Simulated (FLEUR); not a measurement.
# Ga (Cmcm) in FLEUR: a series of runs, part 2 of 2

FLEUR MaX-R8.1 (later development tree). Earlier steps stand in the parts before.

## 4. Equation of state, LDA, 17.94 Å³/atom (volume scaled by 0.96)

inp.xml

```xml
<?xml version="1.0" encoding="UTF-8" standalone="no"?>
<fleurInput fleurInputVersion="0.39">
   <comment>
      Ga                                                                                                  
   </comment>
   <calculationSetup>
      <cutoffs Kmax="4.3" Gmax="13.3" GmaxXC="13.3" numbands="0"/>
      <scfLoop itmax="60" minDistance="0.00001" maxIterBroyd="15" imix="Anderson" alpha="0.05" precondParam="0.0" spinf="2.0" sdNocoIR="T"/>
      <coreElectrons ctail="T" frcor="F" kcrel="0" coretail_lmax="0"/>
      <xcFunctional name="vwn" relativisticCorrections="F"/>
      <magnetism jspins="1"/>
      <soc l_soc="F" theta="0.0" phi="0.0" spav="F"/>
      <expertModes spex="0" secvar="F"/>
      <geometryOptimization l_f="F" forcealpha="1.0" forcemix="BFGS" epsdisp="0.00001" epsforce="0.00001"/>
      <ldaU l_linMix="F" mixParam="0.05" spinf="1.0"/>
   </calculationSetup>
   <cell>
      <bzIntegration valenceElectrons="42.0" mode="hist" fermiSmearingEnergy="0.00183747">
         <kPointListSelection listName="default-1"/>
         <!-- k-points included here -->
         <xi:include xmlns:xi="http://www.w3.org/2001/XInclude" href="kpts.xml"> </xi:include>
      </bzIntegration>
      <!-- symmetry operations included here -->
      <xi:include xmlns:xi="http://www.w3.org/2001/XInclude" href="sym.xml"> </xi:include>
      <bulkLattice scale="0.9864848297">
         <bravaisMatrix>
            <row-1>    2.7401028806699999    -7.6817366964990006     0.0000000000000000</row-1>
            <row-2>    2.7401028806699999     7.6817366964990006     0.0000000000000000</row-2>
            <row-3>    0.0000000000000000     0.0000000000000000     5.9904318149819993</row-3>
         </bravaisMatrix>
      </bulkLattice>
   </cell>
   <atomSpecies>
      <species name="Gallium (Ga)" element="Ga" atomicNumber="31">
         <mtSphere radius="2.28" gridPoints="777" logIncrement="0.016"/>
         <atomicCutoffs lmax="9" lnonsphr="9"/>
         <electronConfig flipSpins="F">
            <coreConfig>(1s1/2) (2s1/2) (2p1/2) (2p3/2)</coreConfig>
            <valenceConfig>(3s1/2) (3p1/2) (3p3/2) (4s1/2) (3d3/2) (3d5/2) (4p1/2) (4p3/2)</valenceConfig>
            <stateOccupation state="(4p1/2)" spinUp="0.166667" spinDown="0.166667"/>
            <stateOccupation state="(4p3/2)" spinUp="0.333333" spinDown="0.333333"/>
         </electronConfig>
         <energyParameters s="4" p="4" d="3" f="4"/>
         <lo type="SCLO" l="0" n="3" eDeriv="0"/>
         <lo type="SCLO" l="1" n="3" eDeriv="0"/>
         <lo type="SCLO" l="1" n="3" eDeriv="1"/>
         <lo type="HELO" l="2" n="4" eDeriv="0"/>
         <lo type="HELO" l="2" n="4" eDeriv="1"/>
         <lo type="SCLO" l="3" n="4" eDeriv="2"/>
      </species>
   </atomSpecies>
   <atomGroups>
      <atomGroup species="Gallium (Ga)">
         <relPos label="                   1">.1330000000 -.1330000000 -1.000/4.000</relPos>
         <relPos label="                   2">-.1330000000 .1330000000 1.000/4.000</relPos>
         <force calculate="T" relaxXYZ="TTT"/>
      </atomGroup>
   </atomGroups>
   <output dos="F" band="F" slice="F">
      <checks vchk="F" cdinf="F"/>
      <bandDOS minEnergy="-.5*Htr" maxEnergy="0.5*Htr" sigma="0.015" storeEVData="T"/>
      <vacuumDOS vacdos="F" integ="F" star="F" nstars="0" locx1="0.0" locy1="0.0" locx2="0.0" locy2="0.0" nstm="0" tworkf="0.0"/>
      <unfoldingBand unfoldBand="F" supercellX="1" supercellY="1" supercellZ="1"/>
      <plotting iplot="0" polar="F">
         <plot TwoD="T" vec1="  1.0  0.0  0.0" vec2="  0.0  1.0  0.0" vec3="  0.0  0.0  1.0" zero="  0.0  0.0  0.0" file="plot"/>
      </plotting>
      <chargeDensitySlicing numkpt="0" minEigenval="0.0" maxEigenval="0.0" nnne="0" pallst="F"/>
      <specialOutput eonly="F"/>
      <moessbauerParams electricFieldGradient="T" isomerShift="T" coreHyperfine="T" valenceHyperfine="T"/>
      <magneticCircularDichroism mcd="F" energyLo="-10.0" energyUp="0.0"/>
   </output>
  <!-- We include the file relax.xml here to enable relaxations (see documentation) -->
  <xi:include xmlns:xi="http://www.w3.org/2001/XInclude" href="relax.xml"> <xi:fallback/> </xi:include>
</fleurInput>
```

The run is started by

```
> inpgen -f crystal.txt -profile fastHighL
> # inp.xml edited to the form shown
> fleur_MPI
```

Wall time 97 s (1 thread of Arm Neoverse V2, shared host); peak memory 0.08 GiB.

It converged, with:

| Quantity | Value |
| --- | --- |
| Free energy | -105652.8798 eV |
| Band gap on the k mesh | none (metal or under the smearing width) |
| Valence electrons inside the program's atomic spheres | Ga 19.42 (radii Ga 2.28 bohr) |

## 5. Equation of state, LDA, 18.68 Å³/atom

inp.xml: that of step 4 with these lines changed.

```diff
@@ -24,3 +24,3 @@
       <xi:include xmlns:xi="http://www.w3.org/2001/XInclude" href="sym.xml"> </xi:include>
-      <bulkLattice scale="0.9864848297">
+      <bulkLattice scale="1.0000000000">
          <bravaisMatrix>
```

The run is started by

```
> inpgen -f crystal.txt -profile fastHighL
> # inp.xml edited to the form shown
> fleur_MPI
```

Wall time 2 min (1 thread of Arm Neoverse V2, shared host); peak memory 0.09 GiB.

Results (log left out):

| Item | Value |
| --- | --- |
| Free energy | -105652.8506 eV |
| Band gap on the k mesh | none (metal or under the smearing width) |
| Valence electrons inside the program's atomic spheres | Ga 19.39 (radii Ga 2.28 bohr) |

## 6. Equation of state, LDA, 19.43 Å³/atom (volume scaled by 1.04)

inp.xml: that of step 5 with these lines changed.

```diff
@@ -24,3 +24,3 @@
       <xi:include xmlns:xi="http://www.w3.org/2001/XInclude" href="sym.xml"> </xi:include>
-      <bulkLattice scale="1.0000000000">
+      <bulkLattice scale="1.0131594038">
          <bravaisMatrix>
```

Potentials or basis: all-electron, FLAPW.

The run is started by

```
> inpgen -f crystal.txt -profile fastHighL
> # inp.xml edited to the form shown
> fleur_MPI
```

Run time: 2 min. Hardware: 1 thread of Arm Neoverse V2, shared host; peak memory 0.09 GiB.

The run converged. Its results:

```
Free energy                                           : -105652.8046 eV
Band gap on the k mesh                                : none (metal or under the smearing width)
Valence electrons inside the program's atomic spheres : Ga 19.36 (radii Ga 2.28 bohr)
```

## 7. Equation of state, LDA, 19.81 Å³/atom (volume scaled by 1.06)

inp.xml: that of step 6 with these lines changed.

```diff
@@ -24,3 +24,3 @@
       <xi:include xmlns:xi="http://www.w3.org/2001/XInclude" href="sym.xml"> </xi:include>
-      <bulkLattice scale="1.0131594038">
+      <bulkLattice scale="1.0196128224">
          <bravaisMatrix>
```

The run is started by

```
> inpgen -f crystal.txt -profile fastHighL
> # inp.xml edited to the form shown
> fleur_MPI
```

Wall time 2.2 min (1 thread of Arm Neoverse V2, shared host); peak memory 0.09 GiB.

Results (log left out):

| Property | Result |
| --- | --- |
| Free energy | -105652.7766 eV |
| Band gap on the k mesh | none (metal or under the smearing width) |
| Valence electrons inside the program's atomic spheres | Ga 19.35 (radii Ga 2.28 bohr) |

## 8. Equation of state, LDA

This step only gathers the single runs of the series.

Results:

- Equilibrium volume: 17.35 Å³/atom (rough: see the caveat)
- Bulk modulus at fixed shape and positions: 68 GPa (rough)

Energy against volume, from the lowest point:
```
volume (Å³/atom)  energy (meV/atom)
          17.564               0.00
          17.937               3.35
          18.685              17.94
          19.432              40.94
          19.806              54.93
```

Caveat: the minimum lies near or beyond the end of the volumes run; the cell was scaled at fixed shape and fractional positions, which overstates the stiffness of a crystal with free parameters, most of all of layers and chains.
